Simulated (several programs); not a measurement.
**ZnCdSe2 (P-4m2) from semi-empirical methods to plane-wave DFT**

A 4-atom cell of ZnCdSe2 (P-4m2) from a materials database, relaxed with r2SCAN in the unnamed code, was computed with several methods. The symmetry is P-4m2 (No. 115, tetragonal); a = 4.150 Å, c = 5.957 Å in the conventional setting, 25.65 Å³ an atom. Around Zn lie 4 Se at 2.47 Å; around Cd lie 4 Se at 2.64 Å; around Se lie 2 Zn at 2.47 Å and 2 Cd at 2.64 Å. Spin-unpolarised throughout; all numbers are computed.

```cif
data_structure
_symmetry_space_group_name_H-M 'P 1'
_symmetry_Int_Tables_number 1
_cell_length_a 4.1498
_cell_length_b 4.1498
_cell_length_c 5.9569
_cell_angle_alpha 90.000
_cell_angle_beta 90.000
_cell_angle_gamma 90.000
_cell_volume 102.59
loop_
_atom_site_label
_atom_site_type_symbol
_atom_site_fract_x
_atom_site_fract_y
_atom_site_fract_z
_atom_site_occupancy
Zn1 Zn 0.50000 0.50000 0.50000 1
Cd1 Cd 0.00000 0.00000 0.00000 1
Se1 Se 0.00000 0.50000 0.72622 1
Se2 Se 0.50000 0.00000 0.27378 1
```

Gaps and times are for a single point on this cell; volume and bulk modulus come from each method's own relaxation or energy curve at fixed shape, which is too stiff where a cell has free coordinates or axes. Times are rough, from shared hosts (Arm Neoverse V2; Intel Xeon 6975P-C), and each method has its own mesh and cell size. A dagger marks a closed or tiny gap in a crystal that DFT finds insulating: a failure of the method or a wrong SCF state. A double dagger marks a value from a curve with shape and coordinates held. A star marks a curve whose lowest point is an end point. PM6 (MOPAC), PM7 (MOPAC), GFN1-xTB (tblite), GFN2-xTB (tblite) treat a cluster of cells at its zone centre, which samples few k points: where these miss a band edge, the gap comes out too large for that reason alone. Gaps from k meshes are read at a limited set of points (mesh, symmetry points, PBE's band edges), so each method's own least gap may be somewhat smaller. Force fields have no electrons; where one was fitted to this phase, its volume and modulus reflect the fit. xTB and the PM methods were fitted mostly to molecules, and can miss a solid's gap by electronvolts. Minimal bases can be far off for gaps. Times of the plane-wave ladder aren't listed, since it ran on unlike processors and cards. GLLB-SC's gap includes the derivative discontinuity. G0W0 is at finite bands, cutoff and mesh. d marks a direct gap, i an indirect one (no mark: not told apart), a dash a value that wasn't computed or didn't pass its checks.

```csv
method,kind,gap (eV),own volume (Å³/atom),bulk modulus (GPa),atoms computed,processor time
PBEsol,semilocal,–,25.10,–,4,–
CdTeZnSeHgS0.sw (LAMMPS),force field,–,25.11,60‡,4,–
PM7 (MOPAC),semi-empirical,2.84,26.58‡,88‡,cluster,–
GFN1-xTB (tblite),tight binding,0.00†,–,–,cluster,–
light PBE (260 eV and a coarse mesh),light plane-wave,0.75 d,–,–,4,2 s
GFN2-xTB (tblite),tight binding,2.90,28.21*‡,27*‡,cluster,–
PM6 (MOPAC),semi-empirical,2.99,–,–,cluster,–
LDA,semilocal,0.52 d,24.21,–,4,–
PBE/SZV (CP2K),small basis,1.14 d,27.90‡,53‡,4,–
PBE,semilocal,0.79 d,26.50,50‡,4,–
PBE/single zeta (GPAW),small basis,0.79 d,–,–,4,–
PBE/DZVP (CP2K),small basis,0.80 d,26.83‡,52‡,4,–
GLLB-SC (GPAW),model potential,1.66,–,–,4,–
r2SCAN,semilocal,1.30 d,25.65,58‡,4,–
PBE+SOC,semilocal,0.67 d,–,–,4,–
PBE0,hybrid,2.43 d,–,–,4,–
HSE06,hybrid,1.81 d,25.98,–,4,–
DDH-PBE0,hybrid,1.63 d,–,–,4,–
r2SCANh,hybrid,1.87 d,–,–,4,–
r2SCAN0,hybrid,2.75 d,–,–,4,–
HSE06+SOC,hybrid,1.67 d,–,–,4,–
G0W0@PBE (220 eV screening cutoff),many-body,1.48,–,–,4,–
```

Against HSE06 (1.81 eV) and with closed or daggered gaps left aside, the nearest gap at the points sampled is that of r2SCANh (+0.06 eV) and the farthest that of LDA (-1.29 eV). HSE06 is only a yardstick of convenience, and nearness to it can be luck.

Volumes against r2SCAN's: PBEsol -2.1 %, CdTeZnSeHgS0.sw (LAMMPS) -2.1 %, LDA -5.6 %, PBE +3.3 %, HSE06 +1.3 %.

Only the rows marked +SOC include spin-orbit coupling.
